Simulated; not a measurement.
## NbN, settings compared

Launch command:

```bash
dft run input.yaml --threads 1 --pin off --max-ram 2560MiB --backend cpu --events-out ev --progress --plain --runs-dir out
```

input.yaml:

```yaml
crystal:
  lattice:
    - [1.460292, 2.529295, 0.0]
    - [-1.460292, 2.529295, 0.0]
    - [0.0, 0.0, 2.771575]
  atoms:
    - { symbol: Nb, position: [0.3333, 0.3334, 0.5] }
    - { symbol: "N", position: [0.0, 0.0, 0.0] }
  symmetry: { tolerance: 0.0003 }
kpoints:
  mp_grid: { grid: [7, 7, 6], shift: [0, 0, 0] }
magnetization:
  spin_polarized: false
scf:
  occupations: { method: fermi_dirac }
hamiltonian:
  pseudopotentials: { kind: paw }
  xc: pbe
basis:
  ecutwfc: 420
output:
  forces: true
  stress: true
  eigenvalues: true
  write_density: true
  write_potential: true
  elf: true
  volumetric_format: npy
relax:
  max_steps: 40
  cell: {}
```

Origin of the cell: a database entry, scaled a little.

The smearing width isn't typed, so it takes its default of 0.1 eV.

Output of this run (shortened):

```
Warning: the atoms were moved onto the symmetric positions of the space group found under crystal.symmetry.tolerance 3.0e-4 (fractional; no operation is sought that the atoms, as they stand i […]
Pseudopotentials: kind: paw
Pseudopotential: Nb, paw, valence charge 13, recommended cutoff 420 eV (normal), Nb.paw
Pseudopotential: N, paw, valence charge 5, recommended cutoff 420 eV (normal), N.paw
Functional definition: PBE
  exchange = pbe_x(kappa = kappa, mu = beta*pi^2/3)
  correlation = pbe_c(beta = beta)
Crystal: 2 atoms, lattice volume = 20.474 Å³
Basis set: ecut = 420 eV, 405 PW (Γ), exchange–correlation on 40×40×40 points (8 copies of the dense FFT grid, shifted against one another)
Bands: 13, of which v1, the nominal top of the filled ones, is band 9 counted from 1 (8 counted from 0)
Symmetry: 12 space group operations
Space group: P-6m2 (ITA 187), of the structure as read, at distance tolerance 8.2e-4 Å
[… 5 lines left out …]
Initial density: superposition of atomic densities (neutral atoms: chi_scale 0, normalization atom), corrected by the library's trained network
Functional: x = pbe(κ = 0.804, μ = 0.219515), c = pbe(β = 0.066725)
SCF iter   1: F=—  HF=-4938.437629 eV  Δρ=8.37e-3  dr2=4.18e-3
SCF iter   2: F=—  HF=-4938.438861 eV  Δρ=4.06e-3  dr2=8.65e-4
SCF iter   3: F=—  HF=-4938.439614 eV  Δρ=3.64e-4  dr2=9.09e-6
SCF iter   4: F=—  HF=-4938.439631 eV  Δρ=6.74e-5  dr2=2.60e-7
SCF iter   5: F=-4938.439631 eV  HF=-4938.439631 eV  Δρ=7.17e-6  dr2=3.45e-9
SCF iter   6: F=-4938.439631 eV  HF=-4938.439631 eV  Δρ=9.25e-7  dr2=9.28e-11
relax step   1: F+E_penalty+E_count = -4938.439631 eV  Δ(F+E_penalty+E_count) = +0.000e0 eV  max|allowed force component| = 5.089e-17 eV/Å  Δτ_max = 0.0000 Å  P = +25.317 GPa  Ω = 20.474 Å³ […]
relax step   2: F+E_penalty+E_count = -4938.553990 eV  Δ(F+E_penalty+E_count) = -1.144e-1 eV  max|allowed force component| = 1.295e-16 eV/Å  Δτ_max = 0.0000 Å  P = -2.325 GPa  Ω = 22.017 Å³ […]
relax step   3: F+E_penalty+E_count = -4938.557578 eV  Δ(F+E_penalty+E_count) = -3.588e-3 eV  max|allowed force component| = 8.327e-17 eV/Å  Δτ_max = 0.0000 Å  P = -1.625 GPa  Ω = 22.002 Å³ […]
relax step   4: F+E_penalty+E_count = -4938.559425 eV  Δ(F+E_penalty+E_count) = -1.847e-3 eV  max|allowed force component| = 1.110e-16 eV/Å  Δτ_max = 0.0000 Å  P = -0.082 GPa  Ω = 21.883 Å³ […]
relax step   5: F+E_penalty+E_count = -4938.559441 eV  Δ(F+E_penalty+E_count) = -1.559e-5 eV  max|allowed force component| = 1.110e-16 eV/Å  Δτ_max = 0.0000 Å  P = +0.000 GPa  Ω = 21.878 Å³ […]
relax step   6: F+E_penalty+E_count = -4938.564691 eV  Δ(F+E_penalty+E_count) = -5.251e-3 eV  max|allowed force component| = 7.401e-17 eV/Å  Δτ_max = 0.0000 Å  P = +0.322 GPa  Ω = 21.878 Å³  stress off target by 4.30e-1 GPa […]
relax step   7: F+E_penalty+E_count = -4938.564661 eV  Δ(F+E_penalty+E_count) = +3.007e-5 eV  max|allowed force component| = 1.110e-16 eV/Å  Δτ_max = 0.0000 Å  P = +0.005 GPa  Ω = 21.899 Å³ […]
relax step   8: F+E_penalty+E_count = -4938.564683 eV  Δ(F+E_penalty+E_count) = -2.152e-5 eV  max|allowed force component| = 3.701e-17 eV/Å  Δτ_max = 0.0000 Å  P = +0.006 GPa  Ω = 21.899 Å³  stress off target by 7.97e-3 GPa […]
SCF 8 converged in 7 iterations: F = -4938.564683 eV  dr2 = 1.13e-16
basis re-selected at this cell: Δ(F+E_penalty+E_count) = -2.152e-5 eV, ΔP = +0.001 GPa vs the last step (what re-selecting the basis moved, of the pressure what is left beyond the Pulay corre […]
SCF converged after 7 iterations
Free energy (F): -4938.564683 eV
Harris-Foulkes:  -4938.564683 eV  (|F-HF|=2.73e-12)
Internal energy: -4938.556661 eV  (E = F + TS)
E sigma→0 (E₀):  -4938.560672 eV
Entropy (-TS):   -0.008021 eV (-4.011 meV/atom)
Fermi energy:    18.914662 eV
--- Per-component energies (eV) ---
  E_band       = -24.229587
  E_kinetic    = 526.714800
  E_local      = -756.394765  (includes V_loc(G=0)·N_el)
  E_nonlocal   = 162.952400
  E_hartree    = 229.551964
  E_xc         = -236.961667
  E_vxc        = -291.212689  (∫ρ·V_xc dr)
  E_paw        = -3199.744542  (= ΣΔE_a)
  E_vpaw       = -125.393360  (= ΣTr[D̂ρ^β])
  E_aug_tail   = 0.000098  (compensation charges beyond the density's cutoff)
  E_ewald      = -1664.674951
  E_smearing   = -0.008021  (= −TS)
  Σ components = -4938.564683   (vs F -4938.564683, Δ=0.00e0)
--- Forces (eV/Å), atoms counted from 1 ---
  atom   1  Nb     0.000000    -0.000000    -0.000000
  atom   2  N      0.000000     0.000000    -0.000000
  max |Σ_I F_I| component: 2.22e-16 eV/Å
--- Stress (GPa, compression-positive) ---
        0.005376      -0.000000       0.000000
       -0.000000       0.005376      -0.000000
        0.000000      -0.000000       0.007970
  P = ⅓ Tr σ = 0.0062 GPa (0.062 kbar)
--- Relaxed structure (6 steps of the walk, 6 accepted, 2 SCFs on fresh bases) ---
  F+E_penalty+E_count = -4938.564683 eV   max|allowed force component| = 3.701e-17 eV/Å   (the final SCF, on the basis selected at the relaxed cell)
  cell:  # Å, volume = 21.8992 Å³
    - [1.481633, 2.566264, 0.0]
    - [-1.481633, 2.566264, 0.0]
    - [0.0, 0.0, 2.879759]
  atoms:
    - { symbol: Nb, position: [0.333333, 0.333333, 0.500000] }
    - { symbol: N, position: [-1.850e-17, 2.312e-17, 0.0] }
```

The same input was run again with these changes:

1. `hamiltonian.xc` pbe → rpbe; `scf.algorithm` default → density_mixing
2. `basis.ecutrho_ratio` default → 12; `scf.occupations.method` fermi_dirac → cold; `scf.occupations.width` default → 0.15
3. `hamiltonian.hubbard` default → { sites: [{ species: Nb, l: d, u_eff: 2.0 }], double_counting: fll }; `accuracy` default → medium
4. `crystal.atoms[0].symbol` Nb → nb; `scf.max_iter` default → 80

```
 run            end  SCF iterations  volume (Å³/atom)  max force component (eV/Å)  moment (μB)  ΔE(σ→0) (meV/atom)
base      converged              49             10.95                       0.000            –                   0
   1      converged              49             11.10                       0.000            –                   –
   2      converged              34             10.95                       0.000            –                0.06
   3      converged              41             11.00                       0.000            –                   –
   4  input refused               0                 –                           –            –                   –
```

Energies are compared only where functional, datasets, charge and starting cell are the same.

Caveats of the base run: no moments, though an odd count or open d shells may carry them; the k mesh is coarse if the cell is a metal; the relaxation held the start's symmetry, so the end may be a saddle point.

Run 1: forces of this functional can be a tenth off on datasets made under PBE.

The base run ran for 12 s of wall time on 1 CPU thread(s) of a shared host, from the program's own first density.
